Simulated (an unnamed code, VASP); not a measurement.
GaSe: VASP beside the unnamed code

```
Se Ga
1.0
     3.74200    0.00000    0.00000
    -1.87100    3.24067    0.00000
     0.00000    0.00000   15.91900
Se Ga
4 4
Cartesian
  1.8710 1.0802 6.3676
  0.0000 2.1604 14.3271
  1.8710 1.0802 1.5919
  0.0000 2.1604 9.5514
  1.8710 1.0802 13.1013
  0.0000 2.1604 5.1418
  1.8710 1.0802 10.7772
  0.0000 2.1604 2.8177
```

Alike in both runs: task band structure; functional RPBE; k mesh 6 × 6 × 2; occupations fermi-dirac, width 0.05 eV; no spin polarisation.

```csv
,VASP,unnamed code
version,VASP 6.6.1,unnamed code
potentials or method,"VASP PAW PBE potentials, release 64 (Se, Ga_d)",unnamed-code PAW
plane-wave cutoff (eV),520,420
valence electrons in the cell,76,116
```

VASP gave:

- gap on the k mesh at the Fermi level (eV): 1.34
- least direct gap on the mesh (eV): 1.34
- gap along the band path (eV): 1.34
- pressure (GPa): 5.1
- largest component of the traceless stress (GPa): 1.94
- rms of the force components (eV/Å): 0.513

**Question.** Which values does the unnamed code return?

**Answer.** gap on the k mesh at the Fermi level (eV): 1.36; least direct gap on the mesh (eV): 1.36; gap along the band path (eV): 1.36; pressure (GPa): 5.0; largest component of the traceless stress (GPa): 1.95; rms of the force components (eV/Å): 0.522.

Atom by atom the forces differ by 0.012 eV/Å (rms over components). The functional is the same, so the differences come from potentials, cutoffs and numerics. The two sets of potentials don't hold the same shells in valence.

Caveats: this functional lacks dispersion, which binds the layers, so the pressure and a relaxed spacing across them are unreliable; the PAW data sets were made with another functional, which shifts forces and pressure a little (VASP); the PAW data sets come from PBE, with cores solved anew for the run's functional, which leaves a small shift of forces and pressure (unnamed code); forces of over 1 eV/Å show positions far from the minimum, so gaps and moduli don't describe the material at rest (unnamed code).

How long it took:

|  | VASP | unnamed code |
| --- | --- | --- |
| wall time | not given | 11 s |
| run on | 1 core | 4 threads |
| processor | AMD EPYC 9R45 (Zen 5) | Arm Neoverse V2 |
| launch command | `mpirun -np 1 vasp_std > vasp.out` | `dft run input.yaml --threads 4 --pin off --max-ram 11264MiB --backend cpu --events-out ev --progress --plain --runs-dir out` |

Each time is that of a single run on a host shared with other jobs, which can slow it. A time includes anything else that the run computed. The unnamed code was a development build. These times show the scale of the cost.
